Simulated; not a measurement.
TePd: the effect of functional

The system is TePd.

```
Te Pd
1.0
     4.17960    0.00000    0.00000
    -2.08980    3.61964    0.00000
     0.00000    0.00000    5.70946
Te Pd
2 2
Cartesian
  2.0898 1.2065 4.2821
  0.0000 2.4131 1.4274
  0.0000 0.0000 2.8547
  0.0000 0.0000 0.0000
```

The cell isn't the ideal one: volume scaled by 1.02.

Alike in all runs:

| Quantity | Value |
| --- | --- |
| Program | unnamed code |
| Task | single point |
| Potentials or basis | all-electron LAPW, scalar-relativistic |
| Cutoff | 233 eV (chosen from the basis error) |
| Basis error allowed | 0.002 eV/atom |
| k mesh | 7 × 7 × 5 |
| Occupations | fermi-dirac, width 0.05 eV |
| Spin | no spin polarisation |

```csv
functional,pressure (GPa)
LDA,-5.4
PBEsol,?
r2SCAN,0.8
```

**Question.** What does the run with functional PBEsol give?

**Answer.** Pressure -2.8 GPa.

Wall time of the runs with 4 atoms in the input: LDA single point, 13 s; PBEsol single point, 13 s; r2SCAN single point, 16 s. They ran on 2 threads of Arm Neoverse V1. Each time covers all that its run computed. The hosts were shared with other jobs. The program was a development build.
